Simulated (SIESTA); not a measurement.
The system is AlAs.

```xyz
2
Lattice="0.0000 2.8304 2.8304 2.8304 0.0000 2.8304 2.8304 2.8304 0.0000" Properties=species:S:1:pos:R:3 pbc="T T T"
As    4.2456    4.2456    4.2456
Al    0.0000    0.0000    0.0000
```

Base run:

```yaml
Program: SIESTA 5.4.2
Functional: PBE
Potentials_or_basis: PseudoDojo 0.4 standard (PBE files)
Basis: DZP (energy shift 0.002 Ry; radii capped at 9.5 bohr)
Grid_cutoff: 500 Ry
Energy_shift: 0.002 Ry
k_mesh: 8 × 8 × 8
Occupations: fermi-dirac, width 0.05 eV
Spin: no spin polarisation
```

Its results: band gap on the k mesh 1.65 eV, indirect (least direct gap 2.31 eV); pressure 4.0 GPa.

Q: The run is repeated on the same cell with these changes: potentials or basis from PseudoDojo 0.4 standard (PBE files) to SG15 1.2 with PseudoDojo 0.4 standard (PBE files); valence electrons from 18 to 8. What comes out?

A: Band gap on the k mesh 1.44 eV, indirect (least direct gap 2.12 eV); pressure 3.7 GPa.

Caveats: semicore shells carry a single zeta, which can move pressures by several GPa and volumes by a few percent; the basis of atomic orbitals isn't converged, which shifts pressures, moduli and gaps.

Of two timed runs behind this (PBE band structure; inputs of 2 atoms), the shorter took 38 s of wall time and the longer 45 s, on one thread of Arm Neoverse V1. The hosts were shared with other jobs, which can slow a run.
